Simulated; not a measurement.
Crystal: EuCo2As2.

```
Eu As Co
1.0
    -2.01194    2.01194    5.20845
     2.01194   -2.01194    5.20845
     2.01194    2.01194   -5.20845
Eu As Co
1 2 2
Direct
  0.00000 0.00000 0.00000
  0.63993 0.63993 0.00000
  0.36007 0.36007 0.00000
  0.25000 0.75000 0.50000
  0.75000 0.25000 0.50000
```

The cell is a database's computed one.

```yaml
Program: an electronic-structure code
Task: relaxation of cell and atoms
Functional: PBEsol
Potentials_or_basis: built-in PAW earlier set
Cutoff: "900 eV (not typed: the program's choice for these potentials)"
k_mesh: 9 × 9 × 9
Occupations: fermi-dirac, width 0.05 eV
Spin: collinear spin, ferromagnetic start
Starting_moments: "[7.0, 0.0, 0.0, 2.0, 2.0] μB"
```

At the start: volume 16.87 Å³/atom.

Task: Where does the relaxation end?

Result: It ends after 6 steps and the volume is 16.01 Å³/atom (-5.1 %); space group I4/mmm (No. 139, to 0.05 Å); moment 8.20 μB per cell.

Step by step:
```csv
step,energy change (eV),largest force (eV/Å),volume (Å³)
1,0.0000,0.1980,84.33
2,-0.0655,0.1447,79.43
3,-0.0682,0.0146,80.21
4,-0.0683,0.0063,80.06
5,-0.0684,0.0002,80.03
6,-0.0681,0.0003,80.03
```

Final structure:
```
Eu As Co
1.0
    -1.97902    1.97902    5.10833
     1.97902   -1.97902    5.10833
     1.97902    1.97902   -5.10833
Eu As Co
1 2 2
Direct
  0.00000 0.00000 0.00000
  0.63472 0.63472 0.00000
  0.36528 0.36528 0.00000
  0.25000 0.75000 0.50000
  0.75000 0.25000 0.50000
```

Caveat: the plane-wave basis is chosen anew once the cell has moved, so the energies of steps on either side of that aren't comparable; without U or exact exchange the f levels are misplaced, which can close gaps and shift moments and volumes; the PAW data sets come from PBE, with cores solved anew for the run's functional, which leaves a small shift of forces and pressure.

The PBEsol cell relaxation behind this (5 atoms in its input) needed 5.2 min (wall time) on 2 threads of Intel Xeon 6975P-C (Granite Rapids), with a peak memory of 2.6 GiB. Command: `dft run input.yaml --threads 2 --pin off --max-ram 5632MiB --backend cpu --events-out ev --progress --plain --runs-dir out`. The host was shared, so the time is rough. The program was a development build.
